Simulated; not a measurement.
## WO₂, one structure, two calculations

Cell: a measured structure from the Crystallography Open Database (COD), ions relaxed with PBE at fixed cell.

```cif
data_WO2
_symmetry_space_group_name_H-M 'P2_1/c'
_symmetry_Int_Tables_number 14
_cell_length_a 5.5635
_cell_length_b 4.8986
_cell_length_c 5.6644
_cell_angle_alpha 90.000
_cell_angle_beta 120.444
_cell_angle_gamma 90.000
loop_
_atom_site_label
_atom_site_type_symbol
_atom_site_symmetry_multiplicity
_atom_site_Wyckoff_symbol
_atom_site_fract_x
_atom_site_fract_y
_atom_site_fract_z
W W 4 e 0.7696 0.0066 0.7840
O5 O 4 e 0.8865 0.7800 0.1216
O9 O 4 e 0.6094 0.3017 0.9069
```

One atom of each set is listed.

First run. Computed with an electronic-structure code: DFT, PBE, plane waves and PAW, scalar-relativistic, collinear spin, 420 eV cutoff, Γ-centred 8×8×8 k-points, Fermi–Dirac smearing 0.05 eV. Start moments as typed (μB): 2 on each W, none on the rest.

```
site  V_zz (10²¹ V/m²)     η
   W             -7.93  0.71
  O5              3.33  0.59
  O9             -2.83  0.71
```

Second run. The same atoms and settings, except that spin–orbit coupling is included (fully relativistic PAW files).

**Question.** What does the second run give?

**Answer.** 

```tsv
site	V_zz	η	change of V_zz
W	-8.56	0.75	-0.63
O5	3.41	0.59	+0.08
O9	-2.94	0.71	-0.11
```

The largest change of V_zz is on W, from -7.93 to -8.56. In per cent, |V_zz| changes by +8 on W, +3 to +4 on O (all sites that start above 2).

At this cell the PBE pressure is 6 GPa, so with PBE the cell would grow if it were relaxed. The run finds no gap above 0.1 eV (a metal, or nearly one), so the gradients can move by 10 % or more with the k-mesh.
For the first run: The start moments die out, and the run ends without spin.

Run times: of two timed runs behind this (inputs of 12 atoms), the shorter took 4.1 min of wall time and the longer 6.6 min, on 4 threads of Intel Xeon Platinum 8259CL (Skylake/Cascade Lake). Launch command: `dft run input.yaml --threads 4 --pin off --max-ram 8192MiB --backend cpu --events-out ev --progress --plain --runs-dir out`. The hosts were shared, and the program was a development build.
